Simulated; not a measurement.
## SCF questions for Ni

The cell (1 atom) is Ni as an experimental structure (space group Fm-3m). Source: COD entry 4320489; it may be a high-temperature, high-pressure or metastable form.

```yaml
crystal:
  lattice:
    - [0.00000, 1.76353, 1.76353]
    - [1.76353, 0.00000, 1.76353]
    - [1.76353, 1.76353, 0.00000]
  atoms:
    - { symbol: Ni, position: [0.00000, 0.00000, 0.00000] }
```

Numbers behind element symbols give the atom's place in this list.

All numbers below come from DFT, PBE, PAW, plane waves, scalar-relativistic (development build ahead of 0.2.0).

| Setting | Value |
| --- | --- |
| Plane-wave cutoff | 420 eV |
| k-point mesh | 13×13×13 (Γ-centred) |
| Occupations | Gaussian smearing, 0.1 eV |
| Valence electrons | 18 |
| Spin | collinear, starting moments Ni1 2.00 μB |

Site moments are integrals over atomic spheres and don't add up to the total.

The starting density is a sum of atomic densities. β is the mixing step of the charge; the magnetisation has a step of its own, which the program sets unless it is named.

A small moment in a metal is sensitive to the mesh and the smearing. With one magnetic atom in the cell its copies can only be parallel; orders in a larger cell may lie lower. Only one magnetic start was run, with no search, so the state need not be the lowest.

Default run: converged in 10 iterations, spin-polarised, site moments Ni1 0.67 μB, total 0.63 μB per cell, no gap on the k-mesh. The search for lower states is off, and runs that name a mixer don't switch to direct minimisation.

Outcome with Anderson, β 0.2, history 12, no preconditioner (limit 60 iterations)?

Converged in 16 iterations: the same free energy.

What happens with cutoff 350 eV (limit 60 iterations)?

Converged in 9 iterations: free energy shifted by +15.2 meV/atom, pressure -1.4 GPa against -1.5.

Outcome with direct minimisation (limit 150 iterations)?

Converged in 13 iterations: the same free energy.

What happens with Anderson, β 3.0, history 8 (limit 60 iterations)?

Input refused. invalid value for `scf.mixing.beta`: must be finite and in (0, 1]; got 3

Rank these settings by the iterations they needed, fewest first.
A. linear mixing, β 0.2, Kerker
B. Anderson, β 0.2, history 12, no preconditioner
C. Broyden, β 0.7, history 8, no preconditioner
D. default SCF settings

D (10), C (13), B (16), A (52).

Timing: 6 of the runs behind this took 1.8 to 5.7 s of wall time each (median 2.7 s), on 2 threads of Arm Neoverse N1. Launch command: `dft run input.yaml --threads 2 --pin off --max-ram 5120MiB --backend cpu --events-out ev --progress --plain --runs-dir out`. The hosts were shared with other jobs.
